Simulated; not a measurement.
# Does relaxation matter for the field gradients of AgBr with a Ag vacancy?

Start: a supercell of AgBr (rock salt type, Fm-3m) built from a Materials Project structure (computed, not necessarily an observed phase), with all atoms left at the host's positions.

Space group Fm-3m (No. 225); a = 17.3530 Å.

```csv
site,Wyckoff,site symmetry,x,y,z
Ag1,48h,m.m2,0.1667,0.1667,0.0000
Ag4,32f,.3m,0.3333,0.1667,0.1667
Ag14,24e,4m.m,0.5000,0.5000,0.3333
Br27,32f,.3m,0.1667,0.1667,0.1667
Br29,24e,4m.m,0.5000,0.5000,0.1667
Br31,48i,m.m2,0.5000,0.3333,0.3333
Br40,4b,m-3m,0.5000,0.5000,0.5000
```

One atom of each set is listed; the run and its k-mesh use a cell of 53 atoms with edges of 12.27, 12.27, 12.27 Å.

Method: Kohn–Sham DFT, PBE, plane waves and PAW, scalar-relativistic, 420 eV cutoff, Γ-centred 2×2×2 k-points, Fermi–Dirac smearing 0.01 eV, cell charge -1.

The largest force at the start is 0.20 eV/Å. Relaxing the ions at fixed cell moves them by 0.069 Å at most (atom 29, Br) and 0.038 Å rms.

```tsv
site	moved (Å)	first shell before	first shell after	V_zz before (10²¹ V/m²)	η before
Ag1	0.052	6 Br at 2.89 Å	6 Br at 2.86–2.91 Å	0.62	0.07
Ag4	0.000	6 Br at 2.89 Å	6 Br at 2.88–2.89 Å	-0.020	0.00
Ag14	0.023	6 Br at 2.89 Å	6 Br at 2.80–2.91 Å	-1.13	0.00
Br27	0.019	6 Ag at 2.89 Å	6 Ag at 2.88–2.90 Å	-0.55	0.00
Br29	0.069	5 Ag at 2.89 Å	5 Ag at 2.80–2.86 Å	-10.48	0.00
Br31	0.029	6 Ag at 2.89 Å	6 Ag at 2.89–2.91 Å	-1.23	0.39
```

**Question.** How do the gradients change?

**Answer.** 

| site | V_zz after | η after | change of V_zz |
| --- | --- | --- | --- |
| Ag1 | 0.75 | 0.28 | +0.13 |
| Ag4 | 0.056 | 0.00 | +0.08 |
| Ag14 | -1.89 | 0.00 | -0.76 |
| Br27 | 0.44 | 0.00 | +0.99 |
| Br29 | -9.78 | 0.00 | +0.70 |
| Br31 | 1.37 | 0.48 | – |

The largest change of V_zz along a kept axis is on Br27, from -0.55 to 0.44. In per cent, |V_zz| changes by +21 to +67 on Ag, -7 on Br (all sites that start above 0.5, bar those whose gradient vanishes or changes sign or whose main axis turns by over 40°). Where |V_zz| stays above 0.1 and the axes keep their order, η moves most on Ag1, from 0.07 to 0.28. V_zz changes sign on Br27 (same axis). On Br31 the largest principal value lies along another axis in the second run, so the two V_zz can't be compared directly. Sites without a gradient aren't listed.

The defect repeats with the cell of 53 atoms, so it feels its images: sites between two images don't show the values beside a lone defect, and zeros or small values of η there can come from the images' arrangement. A uniform background compensates the cell's charge. Without spin–orbit coupling (the program notes it for Ag) the gradients can shift by some per cent, and by up to a factor of two, as the program warns. With a gap of 0.8 eV on this mesh, small gradients can still move by 0.1 × 10²¹ V/m² or more as the k-mesh gets denser.
Before: The neighbours have not yet relaxed around the defect (largest force 0.20 eV/Å), so a real crystal will differ.

Timing: of two timed runs behind this (inputs of 53 atoms), the shorter needed 79 s of wall time and the longer 2.3 min, on 4 threads of Arm Neoverse V1. Launch command: `dft run input.yaml --threads 4 --pin off --max-ram 8192MiB --backend cpu --events-out ev --progress --plain --runs-dir out`. The machines were shared with other jobs. The program was a development build.
